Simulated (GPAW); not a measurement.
# GaP (F-43m) in GPAW: notebook, part 2 of 2

GPAW 26.7.0. The steps go on from the part before.

## Step 4: Equation of state, MS2

The input, run.py:

```python
from ase.eos import EquationOfState
from ase.io import Trajectory, read
from ase.units import GPa
from gpaw import GPAW, PW

atoms = read('GaP.cif')

traj = Trajectory('eos.traj', 'w')
volumes, energies = [], []
for x in [0.94, 0.96, 0.98, 1.0, 1.02, 1.04, 1.06]:
    a = atoms.copy()
    a.set_cell(atoms.cell * x**(1 / 3), scale_atoms=True)
    calc = GPAW(mode=PW(600),
                xc='MGGA_X_MS2+GGA_C_REGTPSS',
                kpts={'size': (8, 8, 8), 'gamma': True},
                occupations={'name': 'fermi-dirac', 'width': 0.05},
                nbands=11,
                convergence={'density': 1e-05, 'energy': 1e-05},
                maxiter=150,
                txt=f'eos-{x:.2f}.txt')
    a.calc = calc
    energies.append(a.get_potential_energy(force_consistent=True))
    volumes.append(a.get_volume())
    p = -a.get_stress()[:3].mean() / GPa
    calc.write(f'eos-{x:.2f}.gpw')
    traj.write(a)
    print(f'{x:.2f} {volumes[-1]:10.4f} A^3 {energies[-1]:14.6f} eV {p:9.3f} GPa', flush=True)

v0, e0, B = EquationOfState(volumes, energies, eos='birchmurnaghan').fit()
print(f'V0 = {v0:.4f} A^3, E0 = {e0:.6f} eV, B0 = {B / GPa:.2f} GPa')
```

The input, GaP.cif:

```cif
data_GaP
_cell_length_a 3.85408551
_cell_length_b 3.85408551
_cell_length_c 3.85408551
_cell_angle_alpha 60.00000000
_cell_angle_beta 60.00000000
_cell_angle_gamma 60.00000000
_space_group_name_H-M_alt 'P1'
_space_group_name_Hall 'P 1'
_space_group_IT_number 1
loop_
_space_group_symop_operation_xyz
'x,y,z'
loop_
_atom_site_label
_atom_site_type_symbol
_atom_site_symmetry_multiplicity
_atom_site_Wyckoff_symbol
_atom_site_fract_x
_atom_site_fract_y
_atom_site_fract_z
_atom_site_occupancy
Ga1 Ga 1 a 0.0000000000 0.0000000000 0.0000000000 1
P1 P 1 a 0.7500000000 0.7500000000 0.7500000000 1
```

Potentials or basis: GPAW PAW data sets (gpaw-data 1.2.1), pw.

Started as:

```sh
> OMP_NUM_THREADS=1 python run.py
```

Standard output:

```text
__  _  _
 | _ |_)|_||  |
 |__||  | ||/\| - 26.7.0

Input parameters:
  mode=PW(ecut=600.0),
  convergence={'density': 1e-05, 'energy': 1e-05},
  kpts=MonkhorstPack(size=(8, 8, 8), gamma=True),
  maxiter=150,
  nbands=11,
  occupations=Occupations(name='fermi-dirac', width=0.05),
  xc=XC(name='MGGA_X_MS2+GGA_C_REGTPSS')

Diagonalizing LCAO Hamiltonian
Converting LCAO to pw mode

                       P

       Ga

Atoms  # Å, Bohr magnetons
|   | symbol |        x |        y |        z |    initial magnetic moments |
|---|--------|----------|----------|----------|-----------------------------|
| 0 |     Ga | 0.000000 | 0.000000 | 0.000000 | ( 0.0000,  0.0000,  0.0000) |
| 1 |      P | 5.663113 | 3.269600 | 2.311956 | ( 0.0000,  0.0000,  0.0000) |

Unit cell  # Å
| periodic |        x |        y |        z |  lengths |    angles |
|----------|----------|----------|----------|----------|-----------|
|      yes | 3.775409 | 0.000000 | 0.000000 | 3.775409 | 60.000000 |
|      yes | 1.887704 | 3.269600 | 0.000000 | 3.775409 | 60.000000 |
|      yes | 1.887704 | 1.089867 | 3.082608 | 3.775409 | 60.000000 |

Number of symmetries: 24
Symmetry operations  # r_c * U_cc + t_c -> r_c
|    | kind |            matrix            |
|----|------|------------------------------|
|  0 |  E   |  1, 0, 0,  0, 1, 0,  0, 0, 1 |
|  1 |  σ   |  1, 0, 0,  0, 0, 1,  0, 1, 0 |
|  2 |  σ   |  1, 0,-1,  0, 1,-1,  0, 0,-1 |
|  3 |  C3  |  1, 0,-1,  0, 0,-1,  0, 1,-1 |
|  4 |  C3  |  1,-1, 0,  0,-1, 1,  0,-1, 0 |
|  5 |  σ   |  1,-1, 0,  0,-1, 0,  0,-1, 1 |
|  6 |  σ   |  0, 1, 0,  1, 0, 0,  0, 0, 1 |
|  7 |  C3  |  0, 1, 0,  0, 0, 1,  1, 0, 0 |
|  8 |  C2  |  0, 1,-1,  1, 0,-1,  0, 0,-1 |
|  9 |  S4  |  0, 1,-1,  0, 0,-1,  1, 0,-1 |
| 10 |  C3  |  0, 0, 1,  1, 0, 0,  0, 1, 0 |
| 11 |  σ   |  0, 0, 1,  0, 1, 0,  1, 0, 0 |
| 12 |  S4  |  0, 0,-1,  1, 0,-1,  0, 1,-1 |
| 13 |  C3  |  0, 0,-1,  0, 1,-1,  1, 0,-1 |
| 14 |  S4  |  0,-1, 1,  1,-1, 0,  0,-1, 0 |
| 15 |  C2  |  0,-1, 1,  0,-1, 0,  1,-1, 0 |
| 16 |  C3  |  0,-1, 0,  1,-1, 0,  0,-1, 1 |
| 17 |  S4  |  0,-1, 0,  0,-1, 1,  1,-1, 0 |
| 18 |  S4  | -1, 1, 0, -1, 0, 1, -1, 0, 0 |
| 19 |  C3  | -1, 1, 0, -1, 0, 0, -1, 0, 1 |
| 20 |  C3  | -1, 0, 1, -1, 1, 0, -1, 0, 0 |
| 21 |  S4  | -1, 0, 1, -1, 0, 0, -1, 1, 0 |
| 22 |  σ   | -1, 0, 0, -1, 1, 0, -1, 0, 1 |
| 23 |  C2  | -1, 0, 0, -1, 0, 1, -1, 1, 0 |

BZ-sampling:
  Number of BZ points: 512
  Number of IBZ points: 29
[... 84 lines left out ...]
    |   3s |  2.000 |     -13.968 |    0.953 |
    |   3p |  3.000 |      -5.506 |    0.953 |
    |    s |        |      13.244 |    0.953 |
    |    p |        |      21.705 |    0.953 |
    |    d |        |       0.000 |    0.953 |

    Using partial waves for P as LCAO basis

Reference energy: -62187.585188  # eV

eigensolver:
  PPCG
  Converge bands: occupied
  niter=2

density mixing:
  MSR1-Mixer
  Pratt-step length: 0.05
  Maximum mixing coefficient: 0.75
  Old densities: 10
  SVD Regularization: 0.005
  Good broyden scale: 1.0
  Trust region scale: 1.0
  Backstep threshold: 4.0
  History deletion threshold: 6.0
  Fourier metric: weight=20.0, sigma=0.015

occupation numbers:
  Fermi-Dirac:
    width: 0.0500  # eV

poisson solver:
  ecut: 4800.0  # eV

xc functional:
  name: MGGA_X_MS2+GGA_C_REGTPSS with 2 nearest neighbor stencil

convergence criteria:
- Maximum integral of absolute [dens]ity change: 1e-05 electrons / valence electron
- Maximum [total energy] change in last 3 cyles: 1e-05 eV / valence electron
- Maximum integral of absolute [eigenst]ate change: 4e-08 eV^2 / valence electron
maximum number of iterations: 150

SCF iterations
|iter     | |      energy | eigst |  dens |
|---------|-|-------------|-------|-------|
|iter:   1| |  -19.509061 | -0.18 |       |
|iter:   2| |  -14.066554 | -1.15 | -0.87 |
|iter:   3| |-1440576438.997477 | +8.97 | -0.87 |
|iter:   4| |  -12.745086 | +2.18 | +3.76 |
|iter:   5| |  -14.090240 | +0.53 | -0.50 |
|iter:   6| |  -14.157909 | -1.26 | -1.33 |
|iter:   7| |  -14.141730 | -2.62 | -1.37 |
|iter:   8| |  -14.143270 | -3.76 | -1.80 |
|iter:   9| |  -14.143638 | -3.35 | -1.96 |
|iter:  10| |  -14.144099 | -4.41 | -2.76 |
|iter:  11| |  -14.144106 | -5.33 | -2.65 |
|iter:  12| |  -14.144085c| -5.17 | -2.79 |
|iter:  13| |  -14.144090c| -6.69 | -3.66 |
|iter:  14| |  -14.144090c| -7.18 | -3.99 |
|iter:  15| |  -14.144090c| -7.48c| -4.76 |
|iter:  16| |  -14.144090c| -8.48c| -5.16c|

Converged in 16 steps
Energy contributions relative to reference atoms: (reference = -62187.585188)

Energy contributions:
  Kinetic:          27.051596
  Coulomb:         -22.734230
  Zero:             -0.030558
  External:          0.000000
  Xc:              -18.430897
  Entropy:          -0.000000
  Spinorbit:         0.000000
  ----------------------------
  Free energy:     -14.144090
  Extrapolated:    -14.144090

dipole moment: (-14.810049, -8.550586, -6.046177)  # |e|*Ang

Fermi level: 6.261
Eigenvalues  # (at kpt = [0.000, 0.000, 0.000])
| band index |      eig [eV] | occ [0-2] |
|------------|---------------|-----------|
|          0 |        -7.919 |     2.000 |
|          1 |         5.374 |     2.000 |
|          2 |         5.374 |     2.000 |
|          3 |         5.374 |     2.000 |
|          4 |         8.379 |     0.000 |
|          5 |         9.729 |     0.000 |
|          6 |         9.729 |     0.000 |
|          7 |         9.729 |     0.000 |
|          8 |        14.808 |     0.000 |
|          9 |        15.644 |     0.000 |
|         10 |        15.644 |     0.000 |

Gap: 1.774 eV
Transition (v -> c):
  (s=0, k=0, n=3, [0.00, 0.00, 0.00]) -> (s=0, k=24, n=4, [0.50, 0.50, 0.00])
Direct/indirect transitions are different
Direct gap: 3.005 eV
Transition at: (s=0, k=0, n=3, [0.00, 0.00, 0.00])

Stress tensor  # eV/Ang^3
|         x |         y |         z |
|-----------|-----------|-----------|
| -0.058547 |  0.000000 |  0.000000 |
|  0.000000 | -0.058547 |  0.000000 |
| -0.000000 |  0.000000 | -0.058547 |

# Writing to eos-0.94.gpw (mode='')
```

stdout:

```text
0.94    38.0519 A^3     -14.144090 eV     9.380 GPa
0.96    38.8616 A^3     -14.184854 eV     6.744 GPa
0.98    39.6712 A^3     -14.212953 eV     4.374 GPa
1.00    40.4808 A^3     -14.229690 eV     2.244 GPa
1.02    41.2904 A^3     -14.236223 eV     0.331 GPa
1.04    42.1000 A^3     -14.233587 eV    -1.387 GPa
1.06    42.9096 A^3     -14.222730 eV    -2.928 GPa
V0 = 41.4502 A^3, E0 = -14.236397 eV, B0 = 90.80 GPa
```

Results:

| Item | Value |
| --- | --- |
| Equilibrium volume | 20.73 Å³/atom (rough: see the caveat) |
| Bulk modulus | 91 GPa (rough) |

Energy against volume, from the lowest point:
| volume (Å³/atom) | energy (meV/atom) |
| --- | --- |
| 19.026 | 46.07 |
| 19.431 | 25.68 |
| 19.836 | 11.64 |
| 20.240 | 3.27 |
| 20.645 | 0.00 |
| 21.050 | 1.32 |
| 21.455 | 6.75 |

Caveat: the data sets keep Ga 3d, Li 1s and Be 1s frozen, and some such compounds lay over 1.5 % in volume off other programs; the PAW data sets were made with another functional, which shifts forces and pressure a little.

## Step 5: Equation of state, PW91

run.py: that of step 4 with these lines changed.

```diff
@@ -3,3 +3,5 @@
 from ase.units import GPa
-from gpaw import GPAW, PW
+from gpaw import GPAW, PW, setup_paths
+
+setup_paths.insert(0, '.')
 
@@ -13,3 +15,3 @@
     calc = GPAW(mode=PW(600),
-                xc='MGGA_X_MS2+GGA_C_REGTPSS',
+                xc='GGA_X_PW91+GGA_C_PW91',
                 kpts={'size': (8, 8, 8), 'gamma': True},
```

GaP.cif is that of step 4.

Potentials or basis: PAW data sets generated in the run's folder for this functional, pw.

Started as:

```sh
> gpaw-setup -f GGA_X_PW91+GGA_C_PW91 Ga P
> OMP_NUM_THREADS=1 python run.py
```

It converged, with:

```yaml
Equilibrium_volume: 21.24 Å³/atom
Bulk_modulus: 80 GPa
Pressure_derivative_of_the_bulk_modulus: 4.6
```

Energy against volume, from the lowest point:
| volume (Å³/atom) | energy (meV/atom) |
| --- | --- |
| 19.026 | 69.91 |
| 19.431 | 44.74 |
| 19.836 | 25.76 |
| 20.240 | 12.35 |
| 20.645 | 3.93 |
| 21.050 | 0.00 |
| 21.455 | 0.10 |

Caveat: the data sets keep Ga 3d, Li 1s and Be 1s frozen, and some such compounds lay over 1.5 % in volume off other programs.

## Step 6: Equation of state, RPBE+D3

run.py: that of step 5 with these lines changed.

```diff
@@ -1 +1,2 @@
+from ase.calculators.mixing import SumCalculator
 from ase.eos import EquationOfState
@@ -3,7 +4,6 @@
 from ase.units import GPa
-from gpaw import GPAW, PW, setup_paths
+from dftd3.ase import DFTD3
+from gpaw import GPAW, PW
 
-setup_paths.insert(0, '.')
-
-atoms = read('GaP.cif')
+atoms = read('GaP.xyz')
 
@@ -15,3 +15,3 @@
     calc = GPAW(mode=PW(600),
-                xc='GGA_X_PW91+GGA_C_PW91',
+                xc='RPBE',
                 kpts={'size': (8, 8, 8), 'gamma': True},
@@ -22,4 +22,4 @@
                 txt=f'eos-{x:.2f}.txt')
-    a.calc = calc
-    energies.append(a.get_potential_energy(force_consistent=True))
+    a.calc = SumCalculator([calc, DFTD3(method='rpbe', damping='d3zero')])
+    energies.append(a.get_potential_energy())
     volumes.append(a.get_volume())
```

The input, GaP.xyz:

```xyz
2
Lattice="0.0000000000 2.7252500000 2.7252500000 2.7252500000 0.0000000000 2.7252500000 2.7252500000 2.7252500000 0.0000000000" Properties=species:S:1:pos:R:3 pbc="T T T"
Ga     0.0000000000      0.0000000000      0.0000000000
P      4.0878750000      4.0878750000      4.0878750000
```

Potentials or basis: the program's PAW data sets (release 1.2.1) made for this functional, pw.

Started as:

```sh
> OMP_NUM_THREADS=1 python run.py
```

It converged, with:

```yaml
Equilibrium_volume: 21.08 Å³/atom
Bulk_modulus: 82 GPa
Pressure_derivative_of_the_bulk_modulus: 4.6
```

Energy against volume, from the lowest point:
```csv
volume (Å³/atom),energy (meV/atom)
19.026,61.90
19.431,38.41
19.836,21.08
20.240,9.26
20.645,2.41
21.050,0.00
21.455,1.58
```

Caveat: the data sets keep Ga 3d, Li 1s and Be 1s frozen, and some such compounds lay over 1.5 % in volume off other programs.

## Step 7: The runs side by side

| task | level | potentials or basis | spin | k mesh | cutoff (eV) | band path | band points | grid spacing | mesh quality | gap on the mesh (eV) | V0 of scaled cells (Å³/atom) | B0 (GPa) |
| --- | --- | --- | --- | --- | --- | --- | --- | --- | --- | --- | --- | --- |
| band structure | LDA | the program's PAW data sets (release 1.2.1) made for this functional, pw | non-collinear, zero start, SOC | 4 × 4 × 4 | 600 | GXWKGLUWLK,UX | 60 | - | coarse | 1.44 | - | - |
| band structure | PBE | GPAW PAW data sets (gpaw-data 1.2.1), fd | off | 8 × 8 × 8 | - | GXWKGLUWLK,UX | 60 | 0.16 Å | not flagged | 1.67 | - | - |
| equation of state | MS2 | GPAW PAW data sets (gpaw-data 1.2.1), pw | off | 8 × 8 × 8 | 600 | - | - | - | not flagged | - | - | - |
| equation of state | PW91 | PAW data sets generated in the run's folder for this functional, pw | off | 8 × 8 × 8 | 600 | - | - | - | not flagged | - | 21.24 | 80 |
| equation of state | RPBE+D3 | the program's PAW data sets (release 1.2.1) made for this functional, pw | off | 8 × 8 × 8 | 600 | - | - | - | not flagged | - | 21.08 | 82 |

Alike in all rows: cell as given; smearing fermi-dirac 0.05 eV.

Caveats: some runs use coarse meshes; the data sets keep Ga 3d, Li 1s and Be 1s frozen, and some such compounds lay over 1.5 % in volume off other programs (some runs); this program's spin-orbit splittings come out too wide for heavy elements (some runs); the PAW data sets were made with another functional, which shifts forces and pressure a little (some runs).

Absolute energies hang on the potentials; compare differences alone.

## Step 8: Comparison with measurements

Step 3. Against the measured gap of GaP, 2.34 eV (indirect; 10 K; quoted in “Stacking defects in GaP nanowires: Electronic structure and optical properties”, 2018, arxiv:1810.01194), the calculated 1.62 eV is off by -0.72 eV. Spin-orbit coupling on Ga is left out. The value is that of PBE, without temperature or zero-point motion. Semilocal functionals fall short of measured gaps as a rule.

Step 5. A measured bulk modulus of GaP is 87.5 GPa (“Phosphorous dimerization in GaP at high pressure”, 2017, arxiv:1709.06667); the calculated 80 GPa misses it by -9.1 %. The fit is for a static lattice scaled at fixed shape and fixed fractional positions.

Step 6. Measured bulk modulus of GaP: 87.5 GPa (“Phosphorous dimerization in GaP at high pressure”, 2017, arxiv:1709.06667). This calculation gives 82 GPa (-6.8 %). The fit is for a static lattice scaled at fixed shape and fixed fractional positions.
